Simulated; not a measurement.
# TiAg (P4/nmm): further runs

One crystal, TiAg, is run at these levels: LDA; tasks: single point, equation of state.

All numbers are computed with an electronic-structure code; they aren't measurements. Logs are shortened: lines on timing, memory, paths and dates and some standing lists are left out, and cuts for length are marked.

## 1. Starting point

It takes space group P4/nmm (No. 129, tetragonal). Conventional cell: a = 2.904 Å, b = 2.904 Å, c = 8.133 Å, α = 90.00°, β = 90.00°, γ = 90.00°. Around Ag (site symmetry 4mm) lie 8 Ag at 2.90 to 2.91 Å and 4 Ti at 2.93 Å. Around Ti (site symmetry 4mm) lie 8 Ti at 2.79 to 2.90 Å and 4 Ag at 2.93 Å.

The cell comes from a database or a generator and needn't be the stable form of this composition.

## 2. Single point, LDA, 16.12 Å³/atom (volume scaled by 0.94)

The input, input.yaml:

```yaml
crystal:
  lattice:
    - [2.8445340836, 0.0, 0.0]
    - [0.0, 2.8445340836, 0.0]
    - [0.0, 0.0, 7.9666828165]
  atoms:
    - { symbol: Ag, position: [0.5, 0.0, 0.6267486] }
    - { symbol: Ag, position: [0.0, 0.5, 0.3732514] }
    - { symbol: Ti, position: [0.5, 0.0, 0.116512] }
    - { symbol: Ti, position: [0.0, 0.5, 0.883488] }
hamiltonian:
  xc: lda
  pseudopotentials: { kind: paw }
kpoints:
  mp_grid: { grid: [9, 9, 4] }
scf:
  occupations: { method: fermi_dirac, width: 0.05 }
output:
  forces: true
  stress: true
  eigenvalues: true
  write_density: true
  write_potential: true
  elf: true
  volumetric_format: npy
```

Potentials or basis: built-in PAW.

Launch:

```bash
$ dft run input.yaml --threads 2 --pin off --max-ram 5632MiB --backend cpu --events-out ev --progress --plain --runs-dir out
```

Log:

```text
Warning: RAYON_NUM_THREADS=2 ignored (pool sized by the plan → 2); use --threads N
Engine: dft, x86_64-unknown-linux-gnu
Pseudopotentials: kind: paw
Pseudopotential: Ag, paw, valence charge 19, recommended cutoff 420 eV (normal), Ag.paw
Pseudopotential: Ti, paw, valence charge 12, recommended cutoff 420 eV (normal), Ti.paw
Functional definition: SPW92
  exchange = slater_x
  correlation = pw_c
Crystal: 4 atoms, lattice volume = 64.461 Å³
Basis set: ecut = 420 eV, 1263 PW (Γ)
Bands: 38, of which v1, the nominal top of the filled ones, is band 31 counted from 1 (30 counted from 0)
Symmetry: 16 space group operations
Space group: P4/nmm (ITA 129), of the structure as read, at distance tolerance 4.0e-5 Å
k-points: 45 of 324
Non-local potential: Ag, projectors of the file, l = 0: 3, l = 1: 2, l = 2: 2, l = 3: 1
Non-local potential: Ti, projectors of the file, l = 0: 3, l = 1: 2, l = 2: 3, l = 3: 1
PAW form: soft (Blöchl's): semilocal exchange-correlation on the pseudo side does not see the compensation charge
PAW frozen core: Ag, regenerated for the run's functional, and the local potential with it (the file was generated under x = pbe(κ = 0.804, μ = 0.2195149727645171), c = pbe(β = 0.06672455060314922))
PAW frozen core: Ti, regenerated for the run's functional, and the local potential with it (the file was generated under x = pbe(κ = 0.804, μ = 0.2195149727645171), c = pbe(β = 0.06672455060314922))
PAW one-centre angular grid: Ag, 590 points (default); XC on 64 Gauss nodes
PAW one-centre angular grid: Ti, 590 points (default); XC on 64 Gauss nodes
Initial density: superposition of atomic densities (neutral atoms: chi_scale 0, normalization atom), corrected by the library's trained network
Initial wavefunctions: pseudopotential atomic-orbital guess
Functional: x = slater, c = lda
SCF iter   1: F=—  HF=-19817.310316 eV  |F-HF|=—  |Δ(HF+E_count)|=         —  Δρ=1.19e-2  dr2=9.11e-2  ethr=1.77e-3  ⟨swp⟩=3.7  Hψ=5208  notcnv=0
preconditioner: auto → Kerker (q_TF=auto, 2.711 Å⁻¹)  [metal: Δε(μ)=0.011 eV  Ē_g=5.726 eV  σ=0.050 eV  W_gap=0.05  n_scr=18 (ndim 8)  ℏωp=25.3 eV  f_vac=0.000  D(μ)=1.35/eV (n_scr^D=4)]
SCF iter   2: F=—  HF=-19817.296518 eV  |F-HF|=—  |Δ(HF+E_count)|=   1.38e-2  Δρ=5.00e-3  dr2=1.65e-2  ethr=1.47e-4  ⟨swp⟩=2.7  Hψ=3031  notcnv=0  defer=14
SCF iter   3: F=—  HF=-19817.294675 eV  |F-HF|=—  |Δ(HF+E_count)|=   1.84e-3  Δρ=1.52e-3  dr2=2.50e-3  ethr=2.67e-5  ⟨swp⟩=1.8  Hψ=1971  notcnv=0  defer=14
SCF iter   4: F=—  HF=-19817.294456 eV  |F-HF|=—  |Δ(HF+E_count)|=   2.18e-4  Δρ=2.64e-4  dr2=1.99e-4  ethr=4.03e-6  ⟨swp⟩=1.5  Hψ=1740  notcnv=0  defer=14
SCF iter   5: F=—  HF=-19817.294431 eV  |F-HF|=—  |Δ(HF+E_count)|=   2.56e-5  Δρ=8.24e-5  dr2=1.35e-5  ethr=3.20e-7  ⟨swp⟩=2.0  Hψ=2095  notcnv=0  defer=14
SCF iter   6: F=—  HF=-19817.294418 eV  |F-HF|=—  |Δ(HF+E_count)|=   1.33e-5  Δρ=2.06e-5  dr2=2.90e-7  ethr=2.18e-8  ⟨swp⟩=2.0  Hψ=1838  notcnv=0  defer=14
SCF iter   7: F=-19817.294418 eV  HF=-19817.294418 eV  |F-HF|=1.94e-8  |Δ(HF+E_count)|=   3.94e-8  Δρ=6.30e-6  dr2=2.71e-8  ethr=1.61e-10  ⟨swp⟩=8.6  Hψ=10178  notcnv=0
SCF 1 converged in 7 iterations: F = -19817.294418 eV  dr2 = 2.71e-8
SCF converged after 7 iterations
Free energy (F): -19817.294418 eV
Harris-Foulkes:  -19817.294418 eV  (|F-HF|=1.94e-8)
Internal energy: -19817.282741 eV  (E = F + TS)
E sigma→0 (E₀):  -19817.288579 eV
Entropy (-TS):   -0.011676 eV (-2.919 meV/atom)
Fermi energy:    16.442460 eV
--- Per-component energies (eV) ---
  E_band       = -759.290648
  E_kinetic    = 1603.562699
  E_local      = -6521.702364  (includes V_loc(G=0)·N_el)
  E_nonlocal   = 194.211055
  E_hartree    = 2923.875999
  E_xc         = -563.673240
  E_vxc        = -716.396570  (∫ρ·V_xc dr)
  E_paw        = -9536.541760  (= ΣΔE_a)
  E_vpaw       = -1166.713100  (= ΣTr[D̂ρ^β])
  E_aug_tail   = 0.000733  (compensation charges beyond the density's cutoff)
  E_ewald      = -7919.117380
  E_core_change = 2.101516  (= ΣΔE_core)
  E_smearing   = -0.011676  (= −TS)
  E_closure    = 0.000000  (closes the sum)
  Σ components = -19817.294418   (vs F -19817.294418, Δ=0.00e0)
--- Forces (eV/Å), atoms counted from 1 ---
  atom   1  Ag     0.00000000     0.00000000     0.02825614
  atom   2  Ag     0.00000000     0.00000000    -0.02825614
  atom   3  Ti     0.00000000     0.00000000    -0.01093432
  atom   4  Ti     0.00000000     0.00000000     0.01093432
  max |Σ_I F_I| component: 0.00e0 eV/Å
--- Stress (GPa, compression-positive) ---
       -1.125446       0.000000       0.000000
        0.000000      -1.125446       0.000000
        0.000000       0.000000      -0.481142
  P = ⅓ Tr σ = -0.9107 GPa (-9.107 kbar)
--- Band table (eV; the first three rows and the last of 45) ---
  k-point 0: bands = ["-75.9086", "-75.8947", "-39.8077", "-39.6428", "-39.4779", "-39.4002", "-39.4002", "-39.3832", "-39.3632", "-39.3632", "-16.5341", "-16.1703", "-16.1703", "-16.0520", "-15.9443", "-15.9443", "8.5904", "9.6734", "9.7984", "10.5906", "10.9984", "11.5037", "11.5037", "11.8302", "12.4180", "12.5706", "12.5706", "12.8184", "12.8278", "14.7887", "15.3093", "16.5774", "17.6763", "17.6763", "18.0679", "18.9962", "19.2374", "19.5326"]
  k-point 1: bands = ["-75.9086", "-75.8947", "-39.8070", "-39.6453", "-39.4743", "-39.4002", "-39.4002", "-39.3850", "-39.3632", "-39.3632", "-16.5341", "-16.1703", "-16.1703", "-16.0521", "-15.9443", "-15.9443", "8.6890", "9.6635", "9.8008", "10.5865", "10.7868", "11.4742", "11.5046", "11.5046", "12.4182", "12.5684", "12.5684", "12.8276", "13.4950", "14.7976", "15.4507", "16.5687", "17.7037", "17.7037", "17.7076", "18.9838", "18.9969", "19.4859"]
  k-point 2: bands = ["-75.9086", "-75.8947", "-39.8062", "-39.6477", "-39.4706", "-39.4002", "-39.4002", "-39.3870", "-39.3632", "-39.3632", "-16.5340", "-16.1703", "-16.1703", "-16.0521", "-15.9443", "-15.9443", "8.8134", "9.6373", "9.8032", "10.5272", "10.5823", "11.3530", "11.5054", "11.5054", "12.4183", "12.5661", "12.5661", "12.8274", "13.9776", "14.8066", "15.7816", "16.5599", "17.0789", "17.7323", "17.7323", "18.8450", "18.9976", "19.4382"]
  k-point 44: bands = ["-75.8880", "-75.8875", "-39.6123", "-39.6073", "-39.5003", "-39.4998", "-39.4497", "-39.4460", "-39.4212", "-39.4167", "-16.6235", "-16.6209", "-16.2976", "-16.2586", "-16.1940", "-16.1563", "9.8761", "9.8797", "10.0671", "10.0709", "11.5897", "11.6350", "12.0122", "12.0137", "13.1022", "13.2279", "14.6297", "14.6888", "15.4276", "15.4876", "16.2844", "16.8999", "19.0093", "19.0654", "19.5995", "20.1010", "20.2271", "20.6299"]
```

Run time: 3.1 s. Hardware: 2 threads of AMD EPYC 7R13 (Zen 3), shared host; peak memory 0.43 GiB.

What came out:

```yaml
Free_energy: -19817.2944 eV
Pressure: -0.9 GPa
Largest_force: 0.028 eV/Å
Band_gap_on_the_k_mesh: none (metal or under the smearing width)
```

Caveat: the PAW data sets come from PBE, with cores solved anew for the run's functional, which leaves a small shift of forces and pressure.

## 3. Single point, LDA, 16.46 Å³/atom (volume scaled by 0.96)

input.yaml: that of step 2 with these lines changed.

```diff
@@ -2,5 +2,5 @@
   lattice:
-    - [2.8445340836, 0.0, 0.0]
-    - [0.0, 2.8445340836, 0.0]
-    - [0.0, 0.0, 7.9666828165]
+    - [2.8645666738, 0.0, 0.0]
+    - [0.0, 2.8645666738, 0.0]
+    - [0.0, 0.0, 8.0227880652]
   atoms:
@@ -21,5 +21 @@
   eigenvalues: true
-  write_density: true
-  write_potential: true
-  elf: true
-  volumetric_format: npy
```

Potentials or basis: built-in PAW.

Launch:

```bash
$ dft run input.yaml --threads 2 --pin off --max-ram 5632MiB --backend cpu --events-out ev --progress --plain --runs-dir out
```

Wall time 2.4 s (2 threads of AMD EPYC 7R13 (Zen 3), shared host); peak memory 0.44 GiB.

Results (log left out):

| Quantity | Value |
| --- | --- |
| Free energy | -19817.2750 eV |
| Pressure | -3.6 GPa |
| Largest force | 0.058 eV/Å |
| Band gap on the k mesh | none (metal or under the smearing width) |

Caveat: the PAW data sets come from PBE, with cores solved anew for the run's functional, which leaves a small shift of forces and pressure.

## 4. Single point, LDA, 16.80 Å³/atom (volume scaled by 0.98)

input.yaml: that of step 3 with these lines changed.

```diff
@@ -2,5 +2,5 @@
   lattice:
-    - [2.8645666738, 0.0, 0.0]
-    - [0.0, 2.8645666738, 0.0]
-    - [0.0, 0.0, 8.0227880652]
+    - [2.8843229304, 0.0, 0.0]
+    - [0.0, 2.8843229304, 0.0]
+    - [0.0, 0.0, 8.0781193865]
   atoms:
```

Launch:

```bash
$ dft run input.yaml --threads 2 --pin off --max-ram 5632MiB --backend cpu --events-out ev --progress --plain --runs-dir out
```

It took 2.4 s on 2 threads of AMD EPYC 7R13 (Zen 3), shared host; peak memory 0.44 GiB.

Results (log left out):

```yaml
Free_energy: -19817.2340 eV
Pressure: -5.9 GPa
Largest_force: 0.105 eV/Å
Band_gap_on_the_k_mesh: none (metal or under the smearing width)
```

Caveat: the PAW data sets come from PBE, with cores solved anew for the run's functional, which leaves a small shift of forces and pressure.

## 5. Single point, LDA, 17.14 Å³/atom

input.yaml: that of step 4 with these lines changed.

```diff
@@ -2,5 +2,5 @@
   lattice:
-    - [2.8843229304, 0.0, 0.0]
-    - [0.0, 2.8843229304, 0.0]
-    - [0.0, 0.0, 8.0781193865]
+    - [2.90381219, 0.0, 0.0]
+    - [0.0, 2.90381219, 0.0]
+    - [0.0, 0.0, 8.13270293]
   atoms:
```

Launch:

```bash
$ dft run input.yaml --threads 2 --pin off --max-ram 5632MiB --backend cpu --events-out ev --progress --plain --runs-dir out
```

It took 2.7 s on 2 threads of AMD EPYC 7R13 (Zen 3), shared host; peak memory 0.44 GiB.

Results (log left out):

| Property | Result |
| --- | --- |
| Free energy | -19817.1740 eV |
| Pressure | -8.0 GPa |
| Largest force | 0.150 eV/Å |
| Band gap on the k mesh | none (metal or under the smearing width) |

Caveat: the PAW data sets come from PBE, with cores solved anew for the run's functional, which leaves a small shift of forces and pressure.

## 6. Single point, LDA, 17.49 Å³/atom (volume scaled by 1.02)

input.yaml: that of step 5 with these lines changed.

```diff
@@ -2,5 +2,5 @@
   lattice:
-    - [2.90381219, 0.0, 0.0]
-    - [0.0, 2.90381219, 0.0]
-    - [0.0, 0.0, 8.13270293]
+    - [2.9230432948, 0.0, 0.0]
+    - [0.0, 2.9230432948, 0.0]
+    - [0.0, 0.0, 8.1865634594]
   atoms:
@@ -21 +21,5 @@
   eigenvalues: true
+  write_density: true
+  write_potential: true
+  elf: true
+  volumetric_format: npy
```

Potentials or basis: built-in PAW.

Launch:

```bash
$ dft run input.yaml --threads 2 --pin off --max-ram 5632MiB --backend cpu --events-out ev --progress --plain --runs-dir out
```

Wall time 3.5 s (2 threads of AMD EPYC 7R13 (Zen 3), shared host); peak memory 0.44 GiB.

It converged, with:

- Free energy: -19817.0971 eV
- Pressure: -9.9 GPa
- Largest force: 0.195 eV/Å
- Band gap on the k mesh: none (metal or under the smearing width)

Caveat: the PAW data sets come from PBE, with cores solved anew for the run's functional, which leaves a small shift of forces and pressure.

## 7. Single point, LDA, 17.83 Å³/atom (volume scaled by 1.04)

input.yaml: that of step 6 with these lines changed.

```diff
@@ -2,5 +2,5 @@
   lattice:
-    - [2.9230432948, 0.0, 0.0]
-    - [0.0, 2.9230432948, 0.0]
-    - [0.0, 0.0, 8.1865634594]
+    - [2.9420246272, 0.0, 0.0]
+    - [0.0, 2.9420246272, 0.0]
+    - [0.0, 0.0, 8.239724452]
   atoms:
```

Launch:

```bash
$ dft run input.yaml --threads 2 --pin off --max-ram 5632MiB --backend cpu --events-out ev --progress --plain --runs-dir out
```

Wall time 3.7 s (2 threads of AMD EPYC 7R13 (Zen 3), shared host); peak memory 0.45 GiB.

Results (log left out):

- Free energy: -19817.0053 eV
- Pressure: -11.5 GPa
- Largest force: 0.238 eV/Å
- Band gap on the k mesh: none (metal or under the smearing width)

Caveat: the PAW data sets come from PBE, with cores solved anew for the run's functional, which leaves a small shift of forces and pressure.

## 8. Single point, LDA, 18.17 Å³/atom (volume scaled by 1.06)

input.yaml: that of step 7 with these lines changed.

```diff
@@ -2,5 +2,5 @@
   lattice:
-    - [2.9420246272, 0.0, 0.0]
-    - [0.0, 2.9420246272, 0.0]
-    - [0.0, 0.0, 8.239724452]
+    - [2.9607641428, 0.0, 0.0]
+    - [0.0, 2.9607641428, 0.0]
+    - [0.0, 0.0, 8.2922081884]
   atoms:
@@ -21,5 +21 @@
   eigenvalues: true
-  write_density: true
-  write_potential: true
-  elf: true
-  volumetric_format: npy
```

Launch:

```bash
$ dft run input.yaml --threads 2 --pin off --max-ram 5632MiB --backend cpu --events-out ev --progress --plain --runs-dir out
```

It took 2.6 s on 2 threads of AMD EPYC 7R13 (Zen 3), shared host; peak memory 0.44 GiB.

It converged, with:

- Free energy: -19816.9003 eV
- Pressure: -13.0 GPa
- Largest force: 0.280 eV/Å
- Band gap on the k mesh: none (metal or under the smearing width)

Caveat: the PAW data sets come from PBE, with cores solved anew for the run's functional, which leaves a small shift of forces and pressure.

## 9. Equation of state, LDA

Potentials or basis: built-in PAW.

This step only gathers the single runs of the series.

Results:

- Equilibrium volume: 16.01 Å³/atom (rough: see the caveat)
- Bulk modulus at fixed shape and positions: 138 GPa (rough)

Energy against volume, from the lowest point:
| volume (Å³/atom) | energy (meV/atom) |
| --- | --- |
| 16.115 | 0.00 |
| 16.458 | 4.86 |
| 16.801 | 15.10 |
| 17.144 | 30.11 |
| 17.487 | 49.34 |
| 17.830 | 72.29 |
| 18.173 | 98.54 |

Caveat: the minimum lies near or beyond the end of the volumes run; the cell was scaled at fixed shape and fractional positions, which overstates the stiffness of a crystal with free parameters, most of all of layers and chains.
